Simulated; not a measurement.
# BaTiO3 (P4mm): settings compared

One crystal, BaTiO3, is run at these levels: r2SCAN, PBE; tasks: band structure, single point, equation of state.

Program: an electronic-structure code. These are calculated values, not measurements. Logs are shortened: lines on timing, memory, paths and dates and some standing lists are left out, and cuts for length are marked.

## 1. Starting point

The structure is tetragonal, space group P4mm (No. 99). Conventional cell: a = 4.000 Å, b = 4.000 Å, c = 4.018 Å, α = 90.00°, β = 90.00°, γ = 90.00°. Around Ba (site symmetry 4mm) lie 12 O at 2.79 to 2.88 Å. Around Ti (site symmetry 4mm) lie 6 O at 1.89 to 2.13 Å. Around O (site symmetry 2mm) lie 2 Ti at 2.00 Å. O (site symmetry 4mm) has 2 Ti at 1.89 to 2.13 Å as nearest neighbours.

## 2. Band structure, r2SCAN, spin-orbit coupling, no magnetisation

Contents of input.yaml:

```yaml
crystal:
  lattice:
    - [3.9998, 0.0, 0.0]
    - [0.0, 3.9998, 0.0]
    - [0.0, 0.0, 4.018]
  atoms:
    - { symbol: Ba, position: [0.0, 0.0, 0.0] }
    - { symbol: Ti, position: [0.5, 0.5, 0.49] }
    - { symbol: O, position: [0.0, 0.5, 0.517] }
    - { symbol: O, position: [0.5, 0.0, 0.517] }
    - { symbol: O, position: [0.5, 0.5, 0.019] }
hamiltonian:
  xc: r2scan
  pseudopotentials: { kind: paw_fr }
magnetization:
  noncollinear: true
  spin_orbit: true
kpoints:
  mp_grid: { grid: [7, 7, 7] }
  band_path:
    path:
      - [[0.0, 0.0, 0.0], [0.0, 0.5, 0.0], [0.5, 0.5, 0.0], [0.0, 0.0, 0.0], [0.0, 0.0, 0.5], [0.0, 0.5, 0.5], [0.5, 0.5, 0.5], [0.0, 0.0, 0.5]]
      - [[0.0, 0.5, 0.0], [0.0, 0.5, 0.5]]
      - [[0.5, 0.5, 0.0], [0.5, 0.5, 0.5]]
    npoints: 14
scf:
  occupations: { method: fermi_dirac, width: 0.05 }
  n_extra_bands: 12
output:
  forces: true
  stress: true
  eigenvalues: true
  fatbands: false
```

Potentials or basis: built-in PAW.

Started as:

```bash
$ dft run input.yaml --threads 2 --pin off --max-ram 5120MiB --backend cpu --events-out ev --progress --plain --runs-dir out
```

The program printed:

```text
Warning: RAYON_NUM_THREADS=2 ignored (pool sized by the plan → 2); use --threads N
scf.n_extra_bands = 12 over 40 filled bands (N_el = 40.0): the run solves 52 bands
Engine: dft, aarch64-unknown-linux-gnu
Pseudopotentials: kind: paw_fr
Pseudopotential: Ba, paw_fr, valence charge 10, recommended cutoff 500 eV (meta_gga), Ba.paw#standard-fr
Pseudopotential: Ti, paw_fr, valence charge 12, recommended cutoff 500 eV (meta_gga), Ti.paw#standard-fr
Pseudopotential: O, paw_fr, valence charge 6, recommended cutoff 500 eV (meta_gga), O.paw#standard-fr
Functional definition: r2SCAN
  parameter k0 = 0.174
  parameter k1 = 0.065
  parameter a1 = 4.9479
  exchange = r2scan_x(k0 = k0, k1 = k1, a1 = a1)
  correlation = r2scan_c
non-collinear run that drives no moment, with spin-orbit: no starting moment large enough to seed its density (crystal.atoms[].spin), no starting occupations that ask for one, no magnetisation constraint and no magnetic field, so the semilocal B_xc is pinned to zero
Crystal: 5 atoms, lattice volume = 64.282 Å³
Basis set: ecut = 500 eV, 1647 PW (Γ), exchange–correlation on 120×120×120 points (64 copies of the dense FFT grid, shifted against one another)
Bands: 52, of which v1, the nominal top of the filled ones, is band 40 counted from 1 (39 counted from 0)
Symmetry: 8 space group operations + 8 with time reversal
Magnetic group: BNS 99.164 (UNI 824), of the structure as read, at distance tolerance 4.0e-5 Å
k-points: 40 of 343 (time reversal used)
Projection manifold: j_resolved (fully-relativistic pseudo-atomic orbitals)
Non-local potential: Ba, projectors of the file, l = 0: 3, l = 1: 4, l = 2: 4, l = 3: 4
Non-local potential: Ti, projectors of the file, l = 0: 3, l = 1: 4, l = 2: 6, l = 3: 2
Non-local potential: O, projectors of the file, l = 0: 2, l = 1: 4, l = 2: 2
PAW form: soft (Blöchl's): semilocal exchange-correlation on the pseudo side does not see the compensation charge
PAW frozen core: Ba, regenerated for the run's functional (the file was generated under x = pbe(κ = 0.804, μ = 0.2195149727645171), c = pbe(β = 0.06672455060314922))
PAW frozen core: Ti, regenerated for the run's functional (the file was generated under x = pbe(κ = 0.804, μ = 0.2195149727645171), c = pbe(β = 0.06672455060314922))
PAW frozen core: O, regenerated for the run's functional (the file was generated under x = pbe(κ = 0.804, μ = 0.2195149727645171), c = pbe(β = 0.06672455060314922))
PAW one-centre angular grid: Ba, 302 points (default); XC on 160 Gauss nodes
PAW one-centre angular grid: Ti, 590 points (default); XC on 323 of its mesh's 2605 points in the sphere
PAW one-centre angular grid: O, 302 points (default); XC on 160 Gauss nodes
Initial density: superposition of atomic densities (chi_scale 0.1, normalization cell, long waves kept (reshape's long-wave potential 0.00 eV rms))
Initial wavefunctions: pseudopotential atomic-orbital guess
Functional: x = r2scan, c = r2scan; τ floored in thin density (d = 2e-4 eV/Å³)
SCF iter   1: F=—  HF=-10169.455703 eV  |F-HF|=—  |Δ(HF+E_count)|=         —  Δρ=5.59e-2  dr2=2.43e0  dr2_τ=5.96e-2  dr2_m=0.00e0 (ungated)  ethr=3.10e-3  |M|=0.00e0 ∫|m|=0.00e0 μB  |m|>n=0.0e0 m-floor=0.0e0 τ_xc=0.0e0  β_m=0.30  ⟨swp⟩=8.2  Hψ=10950  notcnv=0  defer=10
preconditioner: auto → Resta (q_TF=auto, 2.521 Å⁻¹)  ε∞=4.9  [insulator: Δε(μ)=3.171 eV  Ē_g=12.891 eV  σ=0.050 eV  W_gap=1.00  n_scr=18 (ndim 8)  ℏωp=25.4 eV  f_vac=0.000  D(μ)=0.00/eV (n_scr^D=0)  ε∞_Penn≈4.9]
spin=Noncollinear: Resta preconditioning applied to the charge; magnetization (m_x, m_y, m_z) channels mix plain (no charge-response kernel on spin).
SCF iter   2: F=—  HF=-10169.539316 eV  |F-HF|=—  |Δ(HF+E_count)|=   8.36e-2  Δρ=3.73e-2  dr2=9.26e-1  dr2_τ=9.74e-3  dr2_m=0.00e0 (ungated)  ethr=3.10e-3  |M|=0.00e0 ∫|m|=0.00e0 μB  |m|>n=0.0e0 m-floor=0.0e0 τ_xc=0.0e0  β_m=0.50  ⟨swp⟩=3.7  Hψ=4220  notcnv=0  defer=204
SCF iter   3: F=—  HF=-10169.519797 eV  |F-HF|=—  |Δ(HF+E_count)|=   1.95e-2  Δρ=1.20e-2  dr2=8.55e-2  dr2_τ=1.76e-3  dr2_m=0.00e0 (ungated)  ethr=2.32e-3  |M|=0.00e0 ∫|m|=0.00e0 μB  |m|>n=0.0e0 m-floor=0.0e0 τ_xc=0.0e0  β_m=0.65  ⟨swp⟩=2.8  Hψ=2991  notcnv=0  defer=204
SCF iter   4: F=—  HF=-10169.523219 eV  |F-HF|=—  |Δ(HF+E_count)|=   3.42e-3  Δρ=2.75e-3  dr2=4.82e-3  dr2_τ=1.62e-4  dr2_m=0.00e0 (ungated)  ethr=2.14e-4  |M|=0.00e0 ∫|m|=0.00e0 μB  |m|>n=0.0e0 m-floor=0.0e0 τ_xc=0.0e0  β_m=0.72  ⟨swp⟩=2.0  Hψ=3599  notcnv=0  defer=204
SCF iter   5: F=—  HF=-10169.523779 eV  |F-HF|=—  |Δ(HF+E_count)|=   5.60e-4  Δρ=8.91e-4  dr2=3.76e-4  dr2_τ=1.01e-5  dr2_m=0.00e0 (ungated)  ethr=1.21e-5  |M|=0.00e0 ∫|m|=0.00e0 μB  |m|>n=0.0e0 m-floor=0.0e0 τ_xc=0.0e0  β_m=0.83  ⟨swp⟩=2.0  Hψ=3102  notcnv=0  defer=204
SCF iter   6: F=—  HF=-10169.523987 eV  |F-HF|=—  |Δ(HF+E_count)|=   2.08e-4  Δρ=6.64e-4  dr2=2.31e-4  dr2_τ=8.47e-6  dr2_m=0.00e0 (ungated)  ethr=9.40e-7  |M|=0.00e0 ∫|m|=0.00e0 μB  |m|>n=0.0e0 m-floor=0.0e0 τ_xc=0.0e0  β_m=0.67  ⟨swp⟩=2.0  Hψ=3076  notcnv=0  defer=204
SCF iter   7: F=—  HF=-10169.523951 eV  |F-HF|=—  |Δ(HF+E_count)|=   3.60e-5  Δρ=1.11e-4  dr2=5.49e-6  dr2_τ=1.40e-7  dr2_m=0.00e0 (ungated)  ethr=5.77e-7  |M|=0.00e0 ∫|m|=0.00e0 μB  |m|>n=0.0e0 m-floor=0.0e0 τ_xc=0.0e0  β_m=0.84  ⟨swp⟩=2.0  Hψ=3014  notcnv=0  defer=202
SCF iter   8: F=—  HF=-10169.523954 eV  |F-HF|=—  |Δ(HF+E_count)|=   3.02e-6  Δρ=7.14e-5  dr2=4.01e-6  dr2_τ=5.38e-8  dr2_m=0.00e0 (ungated)  ethr=1.37e-8  |M|=0.00e0 ∫|m|=0.00e0 μB  |m|>n=0.0e0 m-floor=0.0e0 τ_xc=0.0e0  β_m=0.79  ⟨swp⟩=2.0  Hψ=3258  notcnv=0  defer=202
SCF iter   9: F=—  HF=-10169.523953 eV  |F-HF|=—  |Δ(HF+E_count)|=   6.55e-7  Δρ=1.45e-5  dr2=1.58e-7  dr2_τ=7.74e-10  dr2_m=0.00e0 (ungated)  ethr=1.00e-8  |M|=0.00e0 ∫|m|=0.00e0 μB  |m|>n=0.0e0 m-floor=0.0e0 τ_xc=0.0e0  β_m=0.87  ⟨swp⟩=2.0  Hψ=2170  notcnv=0  defer=202
SCF iter  10: F=-10169.523953 eV  HF=-10169.523953 eV  |F-HF|=1.36e-9  |Δ(HF+E_count)|=   1.84e-8  Δρ=1.73e-6  dr2=2.20e-9  dr2_τ=1.69e-11  dr2_m=0.00e0 (ungated)  ethr=2.50e-10  |M|=0.00e0 ∫|m|=0.00e0 μB  |m|>n=0.0e0 m-floor=0.0e0 τ_xc=0.0e0  ⟨swp⟩=11.4  Hψ=9363  notcnv=0
SCF 1 converged in 10 iterations: F = -10169.523953 eV  dr2 = 2.20e-9
NSCF: frozen V_eff on 129 k-points
SCF converged after 10 iterations
Magnetization: |M| = 0.0000 μB,  M = (+0.0000, +0.0000, +0.0000) μB
Absolute magnetization: 0.0000 μB (∫|m|)
  site 0: m = (+0.0000, +0.0000, +0.0000) μB, |m| = 0.0000 μB  (R = 1.15 Å)
  site 1: m = (+0.0000, +0.0000, +0.0000) μB, |m| = 0.0000 μB  (R = 0.78 Å)
  site 2: m = (+0.0000, +0.0000, +0.0000) μB, |m| = 0.0000 μB  (R = 0.83 Å)
  site 3: m = (+0.0000, +0.0000, +0.0000) μB, |m| = 0.0000 μB  (R = 0.83 Å)
  site 4: m = (+0.0000, +0.0000, +0.0000) μB, |m| = 0.0000 μB  (R = 0.78 Å)
Free energy (F): -10169.523953 eV
Harris-Foulkes:  -10169.523953 eV  (|F-HF|=1.36e-9)
Internal energy: -10169.523953 eV  (E = F + TS)
E sigma→0 (E₀):  -10169.523953 eV
Fermi energy:    11.095617 eV
--- Per-component energies (eV) ---
  E_band       = -175.552441
  E_kinetic    = 973.584466
  E_local      = -2100.088025  (includes V_loc(G=0)·N_el)
  E_nonlocal   = 199.386887
  E_hartree    = 819.953190
  E_xc         = -475.294989
  E_vxc        = -604.155906  (∫ρ·V_xc dr)
  E_paw        = -6770.410919  (= ΣΔE_a)
  E_vpaw       = -320.944826  (= ΣTr[D̂ρ^β])
  E_aug_tail   = 0.003065  (compensation charges beyond the density's cutoff)
  E_vtau       = 36.756305  (kinetic-family band-sum trace: ∫τ·v_τ [+ j·A + Jᵃ·Aᵃ] dr)
  E_ewald      = -2816.377938
  E_core_change = -0.279689  (= ΣΔE_core)
  E_smearing   = -0.000000  (= −TS)
  E_closure    = -0.000000  (closes the sum)
  Σ components = -10169.523953   (vs F -10169.523953, Δ=0.00e0)
--- Forces (eV/Å), atoms counted from 1 ---
  atom   1  Ba     0.00000000     0.00000000     0.05604568
  atom   2  Ti    -0.00000000     0.00000000    -0.17152258
  atom   3  O     -0.00000000    -0.00000000    -0.13815259
  atom   4  O     -0.00000000     0.00000000    -0.13815259
  atom   5  O      0.00000000     0.00000000     0.39171645
  max |Σ_I F_I| component: 6.56e-5 eV/Å
--- Stress (GPa, compression-positive) ---
       -1.065984       0.000000       0.000000
        0.000000      -1.065984       0.000000
        0.000000       0.000000      -0.208462
  P = ⅓ Tr σ = -0.7801 GPa (-7.801 kbar)
--- Band table (eV; the first three rows and the last of 40) ---
  k-point 0: bands = ["-48.8300", "-48.8300", "-24.4242", "-24.4242", "-23.7805", "-23.7805", "-23.7570", "-23.7570", "-15.3219", "-15.3219", "-7.8618", "-7.8618", "-7.2638", "-7.2638", "-7.2031", "-7.2031", "-1.4464", "-1.4464", "0.4404", "0.4404", "0.4417", "0.4417", "7.4937", "7.4937", "7.6977", "7.6977", "7.7104", "7.7104", "8.7106", "8.7106", "8.7222", "8.7222", "8.8046", "8.8046", "9.6392", "9.6392", "9.7653", "9.7653", "9.7805", "9.7805", "12.1760", "12.1760", "12.3683", "12.3683", "12.3921", "12.3921", "14.3026", "14.3026", "14.4050", "14.4050", "15.6381", "15.6381"]
  k-point 1: bands = ["-48.8298", "-48.8298", "-24.4274", "-24.4274", "-23.7872", "-23.7872", "-23.7566", "-23.7566", "-15.2981", "-15.2981", "-7.8654", "-7.8654", "-7.2528", "-7.2528", "-7.1976", "-7.1976", "-1.4056", "-1.4056", "0.4754", "0.4754", "0.5058", "0.5058", "7.2529", "7.2529", "7.5459", "7.5459", "7.6477", "7.6477", "8.5145", "8.5145", "8.5379", "8.5379", "8.6515", "8.6515", "9.2785", "9.2785", "9.6127", "9.6127", "9.6824", "9.6824", "12.1986", "12.1986", "12.6928", "12.6928", "12.7160", "12.7160", "14.3021", "14.3021", "14.9195", "14.9195", "15.9947", "15.9947"]
  k-point 2: bands = ["-48.8295", "-48.8295", "-24.4349", "-24.4349", "-23.8019", "-23.8019", "-23.7558", "-23.7558", "-15.2436", "-15.2436", "-7.9458", "-7.9458", "-7.1853", "-7.1853", "-7.1443", "-7.1443", "-1.3168", "-1.3168", "0.5567", "0.5567", "0.6533", "0.6533", "6.5203", "6.5203", "7.3785", "7.3785", "7.4470", "7.4470", "8.1906", "8.1906", "8.2620", "8.2620", "8.3419", "8.3419", "8.5920", "8.5920", "9.4262", "9.4262", "9.4818", "9.4818", "12.2491", "12.2491", "13.3443", "13.3443", "13.3682", "13.3682", "14.3024", "14.3024", "15.7986", "15.7986", "16.8212", "16.8212"]
  k-point 39: bands = ["-48.8274", "-48.8274", "-24.4682", "-24.4676", "-23.8295", "-23.8289", "-23.8074", "-23.8074", "-15.0476", "-15.0476", "-7.1178", "-7.1160", "-7.0198", "-7.0162", "-6.9808", "-6.9807", "-1.9349", "-1.9092", "-0.2750", "-0.2728", "-0.2081", "-0.1772", "5.5724", "5.5726", "6.1443", "6.1453", "6.1726", "6.1728", "7.2270", "7.2480", "7.6020", "7.6294", "7.7285", "7.7307", "9.7696", "9.7711", "9.8010", "9.8021", "9.8942", "9.8957", "14.4294", "14.4342", "14.4407", "14.4479", "14.4511", "14.4633", "17.3455", "17.3695", "17.6073", "17.6125", "17.7856", "17.8121"]
```

Wall time 1.8 min (2 threads of Arm Neoverse V1, shared host); peak memory 0.93 GiB.

Results:

```
Free energy             : -10169.5240 eV
Pressure                : -0.8 GPa
Largest force           : 0.392 eV/Å
Band gap on the k mesh  : 2.28 eV, indirect (least direct gap 2.40 eV)
Band gap along the path : 2.18 eV, indirect (least direct gap 2.40 eV)
```

Forces in eV/Å, atoms in the order of the input:
```
Ba   0.000  0.000  0.056
Ti   0.000  0.000 -0.172
O    0.000  0.000 -0.138
O    0.000  0.000 -0.138
O    0.000  0.000  0.392
```

Levels at the corners of the path, in eV from the valence-band top:
```csv
point,band 38,band 39,band 40,band 41,band 42,band 43
Γ,-0.23,-0.21,-0.21,2.18,2.18,2.38
X,-0.93,-0.84,-0.84,2.49,2.49,3.85
M,-0.89,-0.05,-0.05,3.90,3.90,3.92
Γ,-0.23,-0.21,-0.21,2.18,2.18,2.38
Z,-0.71,-0.67,-0.67,2.31,2.31,3.90
R,-0.81,-0.13,-0.13,3.88,3.88,3.94
A,-0.08,0.00,0.00,4.54,4.54,4.54
Z,-0.71,-0.67,-0.67,2.31,2.31,3.90
X,-0.93,-0.84,-0.84,2.49,2.49,3.85
R,-0.81,-0.13,-0.13,3.88,3.88,3.94
M,-0.89,-0.05,-0.05,3.90,3.90,3.92
A,-0.08,0.00,0.00,4.54,4.54,4.54
```

Caveat: the k mesh misses the band edges, so the gap on the mesh is wider than the one along the path; the PAW data sets come from PBE, with cores solved anew for the run's functional, which leaves a small shift of forces and pressure. r2SCAN opens gaps a little over a GGA but as a rule still falls short of measured ones.

## 3. Single point, PBE, 12.08 Å³/atom (volume scaled by 0.94)

Contents of input.yaml:

```yaml
crystal:
  lattice:
    - [3.9181485176, 0.0, 0.0]
    - [0.0, 3.9181485176, 0.0]
    - [0.0, 0.0, 3.9359769848]
  atoms:
    - { symbol: Ba, position: [0.0, 0.0, 0.0] }
    - { symbol: Ti, position: [0.5, 0.5, 0.49] }
    - { symbol: O, position: [0.0, 0.5, 0.517] }
    - { symbol: O, position: [0.5, 0.0, 0.517] }
    - { symbol: O, position: [0.5, 0.5, 0.019] }
hamiltonian:
  xc: pbe
  pseudopotentials: { kind: paw, core: small }
kpoints:
  mp_grid: { grid: [7, 7, 7] }
scf:
  occupations: { method: fermi_dirac, width: 0.05 }
output:
  forces: true
  stress: true
  eigenvalues: true
  write_density: true
  write_potential: true
  elf: true
  volumetric_format: npy
```

Potentials or basis: built-in PAW.

Started as:

```bash
$ dft run input.yaml --threads 2 --pin off --max-ram 5120MiB --backend cpu --events-out ev --progress --plain --runs-dir out
```

The program printed:

```text
Warning: of Ba, Ti the run reads no dataset of the core that `hamiltonian.pseudopotentials.core` asks for: this build lists none beside the file that it uses, or the input names that file
Warning: RAYON_NUM_THREADS=2 ignored (pool sized by the plan → 2); use --threads N
[... 1 set-up line as earlier in the session ...]
Pseudopotentials: kind: paw
Pseudopotential: Ba, paw, valence charge 10, recommended cutoff 420 eV (normal), Ba.paw
Pseudopotential: Ti, paw, valence charge 12, recommended cutoff 420 eV (normal), Ti.paw
Pseudopotential: O, paw, valence charge 6, recommended cutoff 420 eV (normal), O.paw
Functional definition: PBE
  parameter kappa = 0.804
  parameter beta = 0.06672455060314922
[... 50 lines left out ...]
  atom   2  Ti    -0.00000000     0.00000000     0.15761606
  atom   3  O      0.00000000     0.00000000    -0.07951858
  atom   4  O      0.00000000     0.00000000    -0.07951858
  atom   5  O     -0.00000000     0.00000000    -0.09985516
  max |Σ_I F_I| component: 1.84e-6 eV/Å
--- Stress (GPa, compression-positive) ---
       14.260984       0.000000      -0.000000
        0.000000      14.260984       0.000000
       -0.000000       0.000000      15.404312
  P = ⅓ Tr σ = 14.6421 GPa (146.421 kbar)
--- Band table (eV; the first three rows and the last of 40) ---
  k-point 0: bands = ["-45.0303", "-21.3310", "-21.2928", "-21.2928", "-13.3300", "-5.7909", "-5.1795", "-5.1273", "1.4603", "1.4603", "1.4610", "8.9533", "8.9618", "8.9618", "9.8478", "9.8478", "9.9373", "11.0015", "11.0051", "11.0051", "13.1683", "13.3985", "13.3985", "15.6803", "15.7691"]
  k-point 1: bands = ["-45.0301", "-21.3440", "-21.2922", "-21.2922", "-13.2996", "-5.8124", "-5.1595", "-5.1201", "1.4969", "1.4969", "1.5671", "8.5730", "8.8834", "8.8834", "9.6395", "9.6395", "9.7603", "10.5427", "10.9063", "10.9063", "13.1951", "13.7670", "13.7670", "15.6805", "16.3019"]
  k-point 2: bands = ["-45.0296", "-21.3730", "-21.2910", "-21.2910", "-13.2298", "-5.9520", "-5.1039", "-5.0054", "1.5820", "1.5820", "1.8030", "7.7445", "8.6286", "8.6286", "9.3500", "9.3500", "9.4074", "9.7867", "10.7076", "10.7076", "13.2570", "14.5008", "14.5008", "15.6818", "17.2122"]
  k-point 39: bands = ["-45.0269", "-21.3874", "-21.3523", "-21.3521", "-12.9835", "-4.9717", "-4.8699", "-4.8363", "0.6631", "0.6734", "0.8110", "6.7491", "7.2921", "7.3120", "8.6459", "8.8495", "8.8662", "10.9709", "10.9998", "11.0959", "15.6984", "15.7051", "15.7178", "18.3414", "18.5474"]
```

rho_z.tsv:

```text
# z_ang	rho[e/angstrom^3]
# format = dft-planar-average/11
# lattice	3.918148518	0.000000000	0.000000000
# lattice	0.000000000	3.918148518	0.000000000
# lattice	0.000000000	0.000000000	3.935976985
# sites	5
# site	56	0.000000000	0.000000000	0.000000000
# site	22	1.959074259	1.959074259	1.928628723
# site	8	0.000000000	1.959074259	2.034900101
# site	8	1.959074259	0.000000000	2.034900101
# site	8	1.959074259	1.959074259	0.074783563
0.000000	7.694654e-1
0.145777	7.719965e-1
0.291554	7.103540e-1
0.437331	6.008899e-1
0.583108	4.756945e-1
0.728885	3.644686e-1
[... 19 lines left out ...]
3.644423	6.037897e-1
3.790200	7.061381e-1
```

v_z.tsv:

```text
# z_ang	v_es[eV]	v_tot[eV]
# format = dft-planar-average/11
# xc	pbe
# density_cutoff_ev	1680
# datasets	Ba=:simpson_from_first_knot:soft	Ti=:simpson_from_first_knot:soft	O=:simpson_from_first_knot:soft
# lattice	3.918148518	0.000000000	0.000000000
# lattice	0.000000000	3.918148518	0.000000000
# lattice	0.000000000	0.000000000	3.935976985
# sites	5
# site	56	0.000000000	0.000000000	0.000000000
# site	22	1.959074259	1.959074259	1.928628723
# site	8	0.000000000	1.959074259	2.034900101
# site	8	1.959074259	0.000000000	2.034900101
# site	8	1.959074259	1.959074259	0.074783563
0.000000	1.357729e0	-1.159987e1
0.145777	1.541744e0	-1.134676e1
0.291554	2.610691e0	-9.914848e0
0.437331	4.341635e0	-7.554502e0
0.583108	6.472101e0	-4.624072e0
0.728885	8.638542e0	-1.644210e0
[... 19 lines left out ...]
3.644423	3.531715e0	-8.663860e0
3.790200	2.079700e0	-1.063345e1
```

Run time: 5.2 s. Hardware: 2 threads of Arm Neoverse V1, shared host; peak memory 0.39 GiB.

Results:

* Free energy: -10159.3802 eV
* Pressure: 14.6 GPa
* Largest force: 0.158 eV/Å
* Band gap on the k mesh: 2.07 eV, indirect (least direct gap 2.16 eV)

Caveat: odd divisions of the mesh miss points on the zone boundary, where band edges often lie, so the gap on the mesh can be too wide; the pressure holds a Pulay correction of +0.6 GPa for the finite cutoff; spin-orbit coupling is left out, which moves the levels of the heavy elements.

## 4. Single point, PBE, 12.34 Å³/atom (volume scaled by 0.96)

Changes to input.yaml since step 3:

```diff
@@ -2,5 +2,5 @@
   lattice:
-    - [3.9181485176, 0.0, 0.0]
-    - [0.0, 3.9181485176, 0.0]
-    - [0.0, 0.0, 3.9359769848]
+    - [3.945742022, 0.0, 0.0]
+    - [0.0, 3.945742022, 0.0]
+    - [0.0, 0.0, 3.9636960459]
   atoms:
@@ -22,5 +22 @@
   eigenvalues: true
-  write_density: true
-  write_potential: true
-  elf: true
-  volumetric_format: npy
```

Started as:

```bash
$ dft run input.yaml --threads 2 --pin off --max-ram 5120MiB --backend cpu --events-out ev --progress --plain --runs-dir out
```

Run time: 4.2 s. Hardware: 2 threads of Arm Neoverse V1, shared host; peak memory 0.39 GiB.

It converged, with:

```yaml
Free_energy: -10159.4793 eV
Pressure: 10.1 GPa
Largest_force: 0.088 eV/Å
Band_gap_on_the_k_mesh: 2.02 eV, indirect (least direct gap 2.14 eV)
```

Caveat: odd divisions of the mesh miss points on the zone boundary, where band edges often lie, so the gap on the mesh can be too wide; the pressure holds a Pulay correction of +0.6 GPa for the finite cutoff; spin-orbit coupling is left out, which moves the levels of the heavy elements.

[end of part 1 of 2]
